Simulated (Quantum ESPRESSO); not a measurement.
## ScCuO2 under changes of volume

One of the cells (12.752 Å³/atom); the others are scaled copies at fixed shape and fractional positions:

```
Cu Sc O
1.0
     1.60775    0.92823    5.69633
    -1.60775    0.92823    5.69633
     0.00000   -1.85647    5.69633
Cu Sc O
1 1 2
Direct
  0.00000 0.00000 0.00000
  0.50000 0.50000 0.50000
  0.89480 0.89480 0.89480
  0.10520 0.10520 0.10520
```

| Item | Value |
| --- | --- |
| Program | Quantum ESPRESSO 7.5 |
| Functional | PBE |
| Potentials or basis | SSSP 1.3 efficiency PBE |
| Cutoff | 816 eV |
| Density cutoff | 5987 eV |
| k mesh | 10 × 10 × 10 |
| Occupations | fermi-dirac, width 0.05 eV |
| Spin | no spin polarisation |

| volume (Å³/atom) | energy over the lowest point (meV/atom) | pressure (GPa) | largest force (eV/Å) |
| --- | --- | --- | --- |
| 11.986 | 44.40 | 14.2 | 0.997 |
| 12.241 | 24.62 | 10.1 | 0.963 |
| 12.497 | 11.03 | 6.5 | 0.931 |
| 12.752 | 3.01 | 3.2 | 0.904 |
| 13.007 | 0.00 | 0.2 | 0.879 |
| 13.262 | 1.52 | -2.5 | 0.857 |
| 13.517 | ? | ? | ? |

Q: What does the run at 13.517 Å³/atom give?

A: Energy over the lowest point 7.11 meV/atom; pressure -4.9 GPa; largest force 0.837 eV/Å.

Worked out: A Birch-Murnaghan fit of order 3 (a polynomial in V^(-2/3)) to the other rows has its minimum at 13.05 Å³/atom with B0 = V·E''(V) = 142 GPa and B' = 4.3 at fixed shape and positions, which overstates the stiffness. It gives 7.08 meV/atom at 13.517 Å³/atom, against the run's 7.11, and -dE/dV = -4.7 GPa, against -4.9.

Energies are extrapolated to zero smearing.

Run times: 7 timed runs behind this (PBE single point; inputs of 4 atoms) took 2.6 to 2.7 min of wall time each (median 2.7 min), on 2 MPI ranks of Arm Neoverse V2. Launch command: `OMP_NUM_THREADS=1 mpirun -n 2 pw.x -nk 2 -in pw.in > pw.out`. The hosts were shared with other jobs, which can slow a run.
